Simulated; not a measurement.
# Ge (I4_1/amd): notebook

One crystal, Ge, is run at these levels: RPBE+D3(BJ), PBE; tasks: relaxation of cell and atoms, single point.

All numbers are computed with an electronic-structure code; they aren't measurements. Logs are shortened: lines on timing, memory, paths and dates and some standing lists are left out, and cuts for length are marked.

## 1. Starting point

The structure is tetragonal, space group I4_1/amd (No. 141). Conventional cell: a = 5.149 Å, b = 5.149 Å, c = 2.795 Å, α = 90.00°, β = 90.00°, γ = 90.00°. Ge (site symmetry -4m2) is surrounded by 6 Ge at 2.67 to 2.79 Å.

This isn't the form of Ge at room conditions, which is diamond.

## 2. Relaxation of cell and atoms, RPBE+D3(BJ)

The input, input.yaml:

```yaml
crystal:
  lattice:
    - [-2.574489719, 2.574489719, 1.3974126432]
    - [2.574489719, -2.574489719, 1.3974126432]
    - [2.574489719, 2.574489719, -1.3974126432]
  atoms:
    - { symbol: Ge, position: [0.5, 0.5, 0.0] }
    - { symbol: Ge, position: [0.25, 0.75, 0.5] }
hamiltonian:
  xc: rpbe
  pseudopotentials: { kind: paw }
  dispersion: d3bj
kpoints:
  mp_grid: { grid: [11, 11, 11] }
scf:
  occupations: { method: fermi_dirac, width: 0.05 }
output:
  forces: true
  stress: true
relax:
  f_tol: 0.01
  max_steps: 40
  cell: { stress_tol: 0.05 }
```

Potentials or basis: built-in PAW.

Run with:

```console
$ dft run input.yaml --threads 2 --pin off --max-ram 5632MiB --backend cpu --events-out ev --progress --plain --runs-dir out
```

The log of the run:

```text
Warning: RAYON_NUM_THREADS=2 ignored (pool sized by the plan → 2); use --threads N
Engine: dft, x86_64-unknown-linux-gnu
Pseudopotentials: kind: paw
Pseudopotential: Ge, paw, valence charge 14, recommended cutoff 420 eV (normal), Ge.paw
Functional definition: RPBE
  parameter kappa = 0.804
  parameter beta = 0.06672455060314922
  exchange = rpbe_x(kappa = kappa, mu = beta*pi^2/3)
  correlation = pbe_c(beta = beta)
Crystal: 2 atoms, lattice volume = 37.048 Å³
Basis set: ecut = 420 eV, 733 PW (Γ), exchange–correlation on 54×54×54 points (8 copies of the dense FFT grid, shifted against one another)
Bands: 18, of which v1, the nominal top of the filled ones, is band 14 counted from 1 (13 counted from 0)
Symmetry: 16 space group operations
Space group: I41/amd (ITA 141), of the structure as read, at distance tolerance 3.3e-5 Å
k-points: 126 of 1331
Non-local potential: Ge, projectors of the file, l = 0: 2, l = 1: 2, l = 2: 3, l = 3: 1
PAW form: soft (Blöchl's): semilocal exchange-correlation on the pseudo side does not see the compensation charge
PAW frozen core: Ge, regenerated for the run's functional, and the local potential with it (the file was generated under x = pbe(κ = 0.804, μ = 0.2195149727645171), c = pbe(β = 0.06672455060314922))
PAW one-centre angular grid: Ge, 590 points (default); XC on 64 Gauss nodes
Initial density: superposition of atomic densities (neutral atoms: chi_scale 0, normalization atom), corrected by the library's trained network
Initial wavefunctions: pseudopotential atomic-orbital guess
Functional: x = rpbe, c = pbe(β = 0.06672455060314922)
SCF iter   1: F=—  HF=-8604.335756 eV  |F-HF|=—  |Δ(HF+E_count)|=         —  Δρ=2.84e-3  dr2=1.34e-3  ethr=1.77e-3  ⟨swp⟩=5.4  Hψ=9419  notcnv=0
preconditioner: auto → Kerker (q_TF=auto, 2.604 Å⁻¹)  [metal: Δε(μ)=0.044 eV  Ē_g=23.574 eV  σ=0.050 eV  W_gap=0.21  n_scr=16 (ndim 8)  ℏωp=32.3 eV  f_vac=0.000  D(μ)=1.03/eV (n_scr^D=4)]
SCF iter   2: F=—  HF=-8604.334881 eV  |F-HF|=—  |Δ(HF+E_count)|=   8.76e-4  Δρ=1.41e-3  dr2=6.14e-4  ethr=4.79e-6  ⟨swp⟩=2.0  Hψ=5021  notcnv=0
SCF iter   3: F=—  HF=-8604.334857 eV  |F-HF|=—  |Δ(HF+E_count)|=   2.32e-5  Δρ=8.04e-4  dr2=2.16e-4  ethr=2.19e-6  ⟨swp⟩=1.0  Hψ=2264  notcnv=0
SCF iter   4: F=—  HF=-8604.334822 eV  |F-HF|=—  |Δ(HF+E_count)|=   3.53e-5  Δρ=1.25e-4  dr2=4.27e-6  ethr=7.73e-7  ⟨swp⟩=2.1  Hψ=2728  notcnv=0
SCF iter   5: F=—  HF=-8604.334823 eV  |F-HF|=—  |Δ(HF+E_count)|=   4.68e-7  Δρ=2.51e-5  dr2=1.64e-7  ethr=1.53e-8  ⟨swp⟩=2.0  Hψ=4034  notcnv=0
SCF iter   6: F=-8604.334823 eV  HF=-8604.334823 eV  |F-HF|=2.31e-9  |Δ(HF+E_count)|=   1.33e-7  Δρ=5.75e-6  dr2=1.00e-8  ethr=3.57e-10  ⟨swp⟩=4.0  Hψ=6878  notcnv=0
SCF 1 converged in 6 iterations: F = -8604.334823 eV  dr2 = 1.00e-8
relax step   1: F+E_penalty+E_count = -8604.33482265 eV  Δ(F+E_penalty+E_count) = +0.000e0 eV  max|allowed force component| = 2.776e-17 eV/Å  Δτ_max = 0.0000 Å  P = -14.037 GPa  Ω = 37.048 Å³  (6 SCF iters, dr2 threshold 1.00e-7 eV, accepted)
Crystal: 2 atoms, lattice volume = 32.466 Å³
Basis set: ecut = 420 eV, 641 PW (Γ), exchange–correlation on 54×54×54 points (8 copies of the dense FFT grid, shifted against one another)
Initial density: handed on by an earlier stage of this run
[... 29 lines left out ...]
Basis set: ecut = 420 eV, 617 PW (Γ), exchange–correlation on 50×50×50 points (8 copies of the dense FFT grid, shifted against one another)
Initial wavefunctions: pseudopotential atomic-orbital guess (no wavefunctions were taken with the density)
iter 1 solved again at ethr=4.13e-8 eV; its pass at ethr=3.10e-3 eV (dr2=1.16e-5 eV) is discarded
SCF iter   1: F=—  HF=-8604.630140 eV  |F-HF|=—  |Δ(HF+E_count)|=         —  Δρ=1.01e-4  dr2=8.82e-7  ethr=4.13e-8  ⟨swp⟩=3.0  Hψ=15094  notcnv=0
preconditioner: auto → none  [metal: Δε(μ)=0.050 eV  Ē_g=24.459 eV  σ=0.050 eV  W_gap=0.24  n_scr=8 (ndim 8)  ℏωp=35.1 eV  f_vac=0.000  D(μ)=0.72/eV (n_scr^D=4)]
SCF iter   2: F=—  HF=-8604.630138 eV  |F-HF|=—  |Δ(HF+E_count)|=   1.89e-6  Δρ=9.68e-5  dr2=1.26e-6  ethr=3.15e-9  ⟨swp⟩=2.0  Hψ=4038  notcnv=0
SCF iter   3: F=—  HF=-8604.630139 eV  |F-HF|=—  |Δ(HF+E_count)|=   6.53e-7  Δρ=1.85e-5  dr2=2.77e-8  ethr=3.15e-9  ⟨swp⟩=2.3  Hψ=4013  notcnv=0
SCF iter   4: F=—  HF=-8604.630139 eV  |F-HF|=—  |Δ(HF+E_count)|=   3.83e-8  Δρ=3.98e-6  dr2=2.22e-9  ethr=9.91e-11  ⟨swp⟩=2.0  Hψ=4039  notcnv=0
SCF iter   5: F=-8604.630139 eV  HF=-8604.630139 eV  |F-HF|=0.00e0  |Δ(HF+E_count)|=  5.02e-10  Δρ=9.78e-8  dr2=1.69e-12  ethr=1.00e-12  ⟨swp⟩=4.0  Hψ=10744  notcnv=0
SCF 5 converged in 5 iterations: F = -8604.630139 eV  dr2 = 1.69e-12
relax step   5: F+E_penalty+E_count = -8604.63013882 eV  Δ(F+E_penalty+E_count) = +1.337e-3 eV  max|allowed force component| = 6.939e-18 eV/Å  Δτ_max = 0.0000 Å  P = -0.001 GPa  Ω = 31.317 Å³  stress off target by 3.24e-2 GPa  SCF on the basis re-selected at this cell (its energy is not comparable with the rows above)  (5 SCF iters)
basis re-selected at this cell: Δ(F+E_penalty+E_count) = +1.337e-3 eV, ΔP = +0.002 GPa vs the last step (what re-selecting the basis moved, of the pressure what is left beyond the Pulay correction that the steps carried, after the strain that the cell walked since its last selection, with what the two solves' SCF thresholds leave and, on support functions, any second-order correction that the steps lacked; it is no measure of the basis error at this ecutwfc). The dense FFT grid was sized anew with the basis: this SCF ran on 25×25×25 points, the steps before it on 27×27×27, so part of this shift can come from that change (see relax.cell in the input reference). This SCF's stress stands 3.24e-2 GPa from its target on what of the cell is left free (relax.cell.stress_tol is 5.00e-2 GPa) and its largest allowed force component is 6.94e-18 eV/Å (relax.f_tol is 1.00e-2 eV/Å): within both
SCF converged after 5 iterations
Free energy (F): -8604.630139 eV
Harris-Foulkes:  -8604.630139 eV  (|F-HF|=0.00e0)
Internal energy: -8604.624081 eV  (E = F + TS)
E sigma→0 (E₀):  -8604.627110 eV
Entropy (-TS):   -0.006057 eV (-3.029 meV/atom)
Fermi energy:    14.204272 eV
--- Per-component energies (eV) ---
  E_band       = -147.502049
  E_kinetic    = 227.385205
  E_local      = -4012.179224  (includes V_loc(G=0)·N_el)
  E_nonlocal   = 834.794403
  E_hartree    = 1776.631160
  E_xc         = -154.163111
  E_vxc        = -132.887127  (∫ρ·V_xc dr)
  E_paw        = -4048.047669  (= ΣΔE_a)
  E_vpaw       = -617.878128  (= ΣTr[D̂ρ^β])
  E_aug_tail   = 0.000532  (compensation charges beyond the density's cutoff)
  E_ewald      = -3224.431350
  E_disp       = -4.250214  (pairwise vdW)
  E_core_change = -0.363813  (= ΣΔE_core)
  E_smearing   = -0.006057  (= −TS)
  E_closure    = 0.000000  (closes the sum)
  Σ components = -8604.630139   (vs F -8604.630139, Δ=0.00e0)
--- Forces (eV/Å), atoms counted from 1 ---
  atom   1  Ge     0.00000000    -0.00000000     0.00000000
  atom   2  Ge    -0.00000000    -0.00000000     0.00000000
  max |Σ_I F_I| component: 9.71e-17 eV/Å
--- Stress (GPa, compression-positive) ---
        0.015157       0.000000      -0.000000
        0.000000       0.015157       0.000000
        0.000000       0.000000      -0.032354
  P = ⅓ Tr σ = -0.0007 GPa (-0.007 kbar)
--- Relaxed structure (4 steps of the walk, 4 accepted, 1 SCFs on fresh bases) ---
  F+E_penalty+E_count = -8604.63013882 eV   max|allowed force component| = 6.939e-18 eV/Å   (the final SCF, on the basis selected at the relaxed cell)
  cell:  # Å, volume = 31.3171 Å³
    - [-2.4380784910293376, 2.4380784910293376, 1.3171226303568953]
    - [2.4380784910293376, -2.4380784910293376, 1.3171226303568953]
    - [2.4380784910293376, 2.4380784910293376, -1.3171226303568953]
  atoms:
    - { symbol: Ge, position: [0.5, 0.5, -9.006679196663808e-37] }
    - { symbol: Ge, position: [0.25, 0.75, 0.5] }
```

It took 18 s on 2 threads of Intel Xeon at 2.50GHz (Skylake/Cascade Lake), shared host; peak memory 0.4 GiB.

Results:

```
Free energy                            : -8604.6301 eV
Relaxed volume                         : 15.66 Å³/atom
Relaxed cell                           : a = 3.691 Å, b = 3.691 Å, c = 3.691 Å, α = 97.32°, β = 97.32°, γ = 138.19°
Space group after relaxing (to 0.05 Å) : I4_1/amd (No. 141)
Energy gained by relaxing              : 147.7 meV/atom
Ionic steps                            : 5
Pressure after relaxing                : 0.0 GPa
```

The path:
```csv
step,energy change (eV),largest force (eV/Å),volume (Å³)
1,0.0000,0.0000,37.05
2,-0.2807,0.0000,32.47
3,-0.2943,0.0000,30.88
4,-0.2967,0.0000,31.32
5,-0.2953,0.0000,31.32
```

Final structure:
```cif
data_structure
_symmetry_space_group_name_H-M 'P 1'
_symmetry_Int_Tables_number 1
_cell_length_a 3.6910
_cell_length_b 3.6910
_cell_length_c 3.6910
_cell_angle_alpha 97.316
_cell_angle_beta 97.316
_cell_angle_gamma 138.186
_cell_volume 31.32
loop_
_atom_site_label
_atom_site_type_symbol
_atom_site_fract_x
_atom_site_fract_y
_atom_site_fract_z
_atom_site_occupancy
Ge1 Ge 0.50000 0.50000 0.00000 1
Ge2 Ge 0.25000 0.75000 0.50000 1
```

Caveat: the volume moved by over 15 %; the plane-wave basis is chosen anew once the cell has moved, so the energies of steps on either side of that aren't comparable; the PAW data sets come from PBE, with cores solved anew for the run's functional, which leaves a small shift of forces and pressure.

## 3. Single point, PBE

The input, input.yaml:

```yaml
crystal:
  lattice:
    - [-2.574489719, 2.574489719, 1.3974126432]
    - [2.574489719, -2.574489719, 1.3974126432]
    - [2.574489719, 2.574489719, -1.3974126432]
  atoms:
    - { symbol: Ge, position: [0.5, 0.5, 0.0] }
    - { symbol: Ge, position: [0.25, 0.75, 0.5] }
hamiltonian:
  xc: pbe
  pseudopotentials: { kind: paw }
kpoints:
  mp_grid: { grid: [11, 11, 11] }
scf:
  occupations: { method: gaussian, width: 0.025 }
output:
  forces: true
  stress: true
  eigenvalues: true
  write_density: true
  write_potential: true
  elf: true
  volumetric_format: npy
```

Potentials or basis: built-in PAW.

Run with:

```console
$ dft run input.yaml --threads 2 --pin off --max-ram 5632MiB --backend cpu --events-out ev --progress --plain --runs-dir out
```

Run time: 6.8 s. Hardware: 2 threads of Intel Xeon at 2.50GHz (Skylake/Cascade Lake), shared host; peak memory 0.39 GiB.

It converged, with:

| Item | Value |
| --- | --- |
| Free energy | -8589.4939 eV |
| Pressure | 3.2 GPa |
| Band gap on the k mesh | none (metal or under the smearing width) |

Stress tensor (GPa, compression positive):
```
3.07 0.00 0.00
0.00 3.07 0.00
0.00 0.00 3.49
```

Levels at points of the mesh, in eV from the Fermi level:
```
           k point  band 11  band 12  band 13  band 14  band 15  band 16  band 17  band 18
(0.00, 0.00, 0.00)   -13.35    -4.11    -2.39    -2.39     3.23     7.56     7.56     8.10
```

## 4. Single point, PBE

Edit input.yaml of step 3 so:

```diff
@@ -14,3 +14,3 @@
 scf:
-  occupations: { method: gaussian, width: 0.025 }
+  occupations: { method: gaussian, width: 0.026 }
 output:
@@ -19,5 +19 @@
   eigenvalues: true
-  write_density: true
-  write_potential: true
-  elf: true
-  volumetric_format: npy
```

Potentials or basis: built-in PAW.

Run with:

```console
$ dft run input.yaml --threads 2 --pin off --max-ram 5632MiB --backend cpu --events-out ev --progress --plain --runs-dir out
```

The log of the run:

```text
Warning: RAYON_NUM_THREADS=2 ignored (pool sized by the plan → 2); use --threads N
[... 3 set-up lines as earlier in the session ...]
Functional definition: PBE
[... 2 set-up lines as earlier in the session ...]
  exchange = pbe_x(kappa = kappa, mu = beta*pi^2/3)
[... 1 set-up line as earlier in the session ...]
Crystal: 2 atoms, lattice volume = 37.048 Å³
Basis set: ecut = 420 eV, 733 PW (Γ), exchange–correlation on 54×54×54 points (8 copies of the dense FFT grid, shifted against one another)
Bands: 18, of which v1, the nominal top of the filled ones, is band 14 counted from 1 (13 counted from 0)
[... 1 set-up line as earlier in the session ...]
[... 30 lines left out ...]
  E_xc         = -151.592979
  E_vxc        = -129.725291  (∫ρ·V_xc dr)
  E_paw        = -4035.447989  (= ΣΔE_a)
  E_vpaw       = -617.896072  (= ΣTr[D̂ρ^β])
  E_aug_tail   = 0.000602  (compensation charges beyond the density's cutoff)
  E_ewald      = -3048.802751
  E_smearing   = -0.000688  (= −TS)
  E_closure    = -0.000000  (closes the sum)
  Σ components = -8589.493879   (vs F -8589.493879, Δ=0.00e0)
--- Forces (eV/Å), atoms counted from 1 ---
  atom   1  Ge     0.00000000     0.00000000     0.00000000
  atom   2  Ge     0.00000000     0.00000000     0.00000000
  max |Σ_I F_I| component: 3.47e-18 eV/Å
--- Stress (GPa, compression-positive) ---
        3.076487       0.000000       0.000000
        0.000000       3.076487       0.000000
        0.000000       0.000000       3.480451
  P = ⅓ Tr σ = 3.2111 GPa (32.111 kbar)
--- Band table (eV; the first three rows and the last of 126) ---
  k-point 0: bands = ["-13.5528", "-13.5090", "-13.4782", "-13.4767", "-13.3717", "-13.3717", "-13.3653", "-13.3653", "-13.3034", "-13.2361", "-2.1145", "7.1293", "8.8514", "8.8514", "14.4707", "18.7941", "18.7941", "19.3422"]
  k-point 1: bands = ["-13.5484", "-13.5098", "-13.4794", "-13.4742", "-13.3736", "-13.3694", "-13.3642", "-13.3637", "-13.3061", "-13.2408", "-2.0231", "6.3146", "8.9516", "9.4543", "14.9428", "17.7952", "18.2978", "19.4688"]
  k-point 2: bands = ["-13.5355", "-13.5118", "-13.4862", "-13.4626", "-13.3797", "-13.3637", "-13.3613", "-13.3589", "-13.3139", "-13.2538", "-1.7493", "4.9519", "9.2511", "10.2763", "16.2620", "16.3421", "17.1950", "19.2490"]
  k-point 125: bands = ["-13.5149", "-13.5145", "-13.3988", "-13.3874", "-13.3776", "-13.3738", "-13.3687", "-13.3616", "-13.3614", "-13.3592", "2.0266", "2.3598", "5.3274", "5.6636", "17.3852", "17.3945", "21.7079", "22.0918"]
```

It took 5.3 s on 2 threads of Intel Xeon at 2.50GHz (Skylake/Cascade Lake), shared host; peak memory 0.38 GiB.

What came out:

```
Free energy            : -8589.4939 eV
Pressure               : 3.2 GPa
Band gap on the k mesh : none (metal or under the smearing width)
```

## 5. Summary

| task | level | cell | smearing | gap on the mesh (eV) | pressure (GPa) |
| --- | --- | --- | --- | --- | --- |
| relaxation of cell and atoms | RPBE+D3(BJ) | relaxed | fermi-dirac 0.05 eV | - | 0.0 |
| single point | PBE | as given | gaussian 0.025 eV | none | 3.2 |
| single point | PBE | as given | gaussian 0.026 eV | none | 3.2 |

Alike in all rows: potentials or basis built-in PAW; no spin polarisation; k mesh 11 × 11 × 11; cutoff (eV) 420.

Caveats: the volume moved by over 15 % (some runs); the plane-wave basis is chosen anew once the cell has moved, so the energies of steps on either side of that aren't comparable (some runs); the PAW data sets come from PBE, with cores solved anew for the run's functional, which leaves a small shift of forces and pressure (some runs).

Total energies depend on the potentials used, so only differences within one code and one set of settings carry meaning.
